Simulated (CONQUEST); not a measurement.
SiC (Moissanite 3C): equation of state with PBE

The system is SiC (Moissanite 3C).

```xyz
4
Lattice="3.0816 0.0000 0.0000 0.0000 3.0816 0.0000 0.0000 0.0000 4.3580" Properties=species:S:1:pos:R:3 pbc="T T T"
Si    0.0000    0.0000    0.0000
Si    1.5408    1.5408    2.1790
C     0.0000    1.5408    1.0895
C     1.5408    0.0000    3.2685
```

```yaml
Program: CONQUEST 1.3
Task: equation of state
Functional: PBE
Potentials_or_basis: PseudoDojo NC PBE, SZP, grid of 32 × 32 × 48 points
k_mesh: 9 × 9 × 6
Occupations: fermi-dirac, width 0.05 eV
Spin: no spin polarisation
```

```json
{
 "Equilibrium volume": "10.98 Å³/atom (rough: see the caveat)",
 "Bulk modulus": "181 GPa (rough)"
}
```

Energy against volume, from the lowest point:
```
volume (Å³/atom)  energy (meV/atom)
           9.725             102.16
           9.932              68.38
          10.139              42.22
          10.346              23.04
          10.553              10.11
          10.760               2.45
          10.967               0.00
```

All runs of the series together: 4 min on 1 thread of Intel(R) Xeon(R) 6975P-C (Granite Rapids), with other jobs on the host.

Caveat: the minimum lies near or beyond the end of the volumes run; the atomic basis is small; the basis of atomic orbitals isn't converged, which shifts pressures, moduli and gaps.
